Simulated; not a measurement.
## AlAs (Fm-3m), clamped-ion strain scan

Computed with an electronic-structure code, DFT PBE, scalar-relativistic, plane waves, PAW. Cutoff 420 eV, Γ-centred 20×20×20 k-points, Gaussian smearing of 0.15 eV. No spin polarisation. Energies are free energies at this smearing, counted from the undisturbed cell; pressure is positive in compression.

Zero of the scan (relaxed at this level; with this scan's settings it stands at -0.1 GPa; this rock-salt form isn't the usual structure):

```yaml
crystal:
  lattice:
    - [0.00000, 2.65229, 2.65229]
    - [2.65229, 0.00000, 2.65229]
    - [2.65229, 2.65229, 0.00000]
  atoms:
    - { symbol: Al, position: [0.50000, 0.50000, 0.50000] }
    - { symbol: As, position: [0.00000, 0.00000, 0.00000] }
```

The cell is strained by ε times the Voigt pattern (0, 0, 0, 1, 0, 0) (xx, yy, zz, yz, xz, xy; engineering shear) with fractional coordinates fixed. The cell is metallic on the mesh throughout.

Over the sampled range (-0.0400 to 0.0350), is the undisturbed cell the lowest point?

Yes, every other sampled point lies higher (or within rounding).

The scan:

| ε | ΔE (meV/atom) |
| --- | --- |
| -0.0400 | 2.4 |
| -0.0200 | 0.6 |
| 0.0000 | 0.0 |
| 0.0100 | 0.2 |
| 0.0150 | 0.3 |
| 0.0250 | 0.9 |
| 0.0300 | 1.4 |
| 0.0350 | 1.9 |

Cost: 8 runs of about 3.8 core-minutes in all, on Arm Neoverse V1 (shared hosts).